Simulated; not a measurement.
SrCo2As2:

```xyz
5
Lattice="-1.9908 1.9908 5.7244 1.9908 -1.9908 5.7244 1.9908 1.9908 -5.7244" Properties=species:S:1:pos:R:3 pbc="T T T"
Sr    0.0000    0.0000    0.0000
As    0.0000    0.0000    7.4262
As    0.0000    0.0000    4.0226
Co    1.9908    0.0000    2.8622
Co    0.0000    1.9908    2.8622
```

The cell is a database's computed one.

Program: an electronic-structure code. Alike in all runs: potentials or basis built-in PAW; cell as given; cutoff (eV) 420.

**Question.** Order these runs on this cell by their pressure, lowest first.
A. level PBE; spin collinear, ferromagnetic start; k mesh 9 × 9 × 9; smearing gaussian 0.013 eV
B. level PBEsol; spin collinear, ferromagnetic start; k mesh 9 × 9 × 9; smearing fermi-dirac 0.05 eV; points for each segment of the path 14
C. level LDA; spin non-collinear, ferromagnetic start, SOC; k mesh 7 × 7 × 7; smearing fermi-dirac 0.05 eV; points for each segment of the path 14

**Answer.** C (-5.9 GPa), B (-2.6 GPa), A (2.1 GPa).

Caveats: the PAW data sets come from PBE, with cores solved anew for the run's functional, which leaves a small shift of forces and pressure (some runs); the thresholds are loose for stress (some runs).

Cost: 3 timed runs behind this (inputs of 5 atoms) needed 8.8 s to 4.5 min of wall time each, on 2 threads of various AMD EPYC and Intel Xeon processors. The hosts were shared, and the program was a development build.
